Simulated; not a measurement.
**ZnIn3: do energies and stresses tell the same story?**

The calculation used DFT PBE, scalar-relativistic, plane waves, PAW.

Plane waves to 420 eV, a k mesh through Γ of 10×10×10 on the computed 4-atom cell and Gaussian smearing (0.10 eV); no spin polarisation.

Relaxed cell: Fm-3m, a = 7.377 Å, b = 7.377 Å, c = 7.377 Å, α = 90.00°, β = 90.00°, γ = 90.00°, 4 atoms in the primitive cell. Whether it is the stable form of this composition wasn't checked.

Energies at zero smearing and pressures from the stress tensor, at volumes with shape and atoms relaxed:
```tsv
V (Å³/atom)	E − E(first) (meV/atom)	P (GPa)
22.082	0.00	6.54
22.835	-25.49	4.40
23.587	-41.84	2.64
24.340	-50.71	1.19
25.093	-53.41	-0.01
25.846	-50.97	-1.00
26.599	-44.30	-1.83
27.602	-30.00	-2.72
```

Task: Check P = −dE/dV between neighbouring volumes, and get the bulk modulus from the pressures alone.

Result: With 1 eV/Å³ = 160.2 GPa:
```json
{"middle V (Å³/atom)": "22.458", "−ΔE/ΔV (GPa)": "5.424", "mean P (GPa)": "5.470"}
{"middle V (Å³/atom)": "23.211", "−ΔE/ΔV (GPa)": "3.479", "mean P (GPa)": "3.518"}
{"middle V (Å³/atom)": "23.964", "−ΔE/ΔV (GPa)": "1.888", "mean P (GPa)": "1.914"}
{"middle V (Å³/atom)": "24.717", "−ΔE/ΔV (GPa)": "0.575", "mean P (GPa)": "0.591"}
{"middle V (Å³/atom)": "25.469", "−ΔE/ΔV (GPa)": "-0.519", "mean P (GPa)": "-0.505"}
{"middle V (Å³/atom)": "26.222", "−ΔE/ΔV (GPa)": "-1.420", "mean P (GPa)": "-1.414"}
{"middle V (Å³/atom)": "27.101", "−ΔE/ΔV (GPa)": "-2.283", "mean P (GPa)": "-2.272"}
```

The two differ by 0.05 GPa at most. The mean of two end pressures misses the average over a step by about ΔV² P″/12, up to 0.04 GPa here; with that taken off 0.01 GPa remains. Around V = 25.093 Å³/atom, the two neighbours give B = −V ΔP/ΔV = 25.093 × 2.19 / 1.506 = 36.5 GPa, against B0 = 36.4 GPa from the Birch–Murnaghan fit of the energies.

Wall times with 4 atoms in the input, where recorded: PBE single point (8 runs), 4 to 30 s each on one thread (processor not recorded); PBE cell relaxation, 12 s on one thread of Intel Xeon 6975P-C (Granite Rapids). This isn't a like-for-like benchmark. Some hosts were shared, so the times are rough. The program was a development build.
